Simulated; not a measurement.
# TiRu, one cell by several methods

```xyz
2
Lattice="3.0670 0.0000 0.0000 0.0000 3.0670 0.0000 0.0000 0.0000 3.0670" Properties=species:S:1:pos:R:3 pbc="T T T"
Ti    1.5335    1.5335    1.5335
Ru    0.0000    0.0000    0.0000
```

Atoms are numbered in the order listed.

The cell is COD entry 1527977, as deposited and not checked against the literature; nothing was relaxed.

All numbers are computed: DFT, PBE, PAW with the program's default frozen-core files, fully relativistic files with spin-orbit coupling; DFT, PBE, all-electron LAPW, Dirac equation with spin-orbit coupling.

For PAW: a Γ-centred 13×13×13 k mesh, Fermi–Dirac smearing of 0.08 eV, cutoff 420 eV, no spin polarisation. LAPW targets a basis error of 0.5 meV/atom. The runs share mesh, smearing and spin set-up. Plane-wave (PAW) pressures include the program's estimate of the Pulay term.

Stress and pressure are positive in compression.

Levels count from the Fermi level.

PAW results:

```
                      quantity     PAW
                pressure (GPa)    3.11
highest filled level at M (eV)  -3.104
  lowest empty level at M (eV)   0.426
highest filled level at X (eV)  -0.601
  lowest empty level at X (eV)   0.565
highest filled level at R (eV)  -1.425
  lowest empty level at R (eV)   0.517
```

Task: What does LAPW (all electrons) give for the same quantities?

Result: 
```csv
quantity,LAPW
pressure (GPa),3.06
highest filled level at M (eV),-3.103
lowest empty level at M (eV),0.428
highest filled level at X (eV),-0.600
lowest empty level at X (eV),0.565
highest filled level at R (eV),-1.425
lowest empty level at R (eV),0.519
```

Run times: of two timed runs behind this (inputs of 2 atoms), the shorter took 25 s of wall time and the longer 4.5 min, on one thread (processor not recorded). The program was a development build.
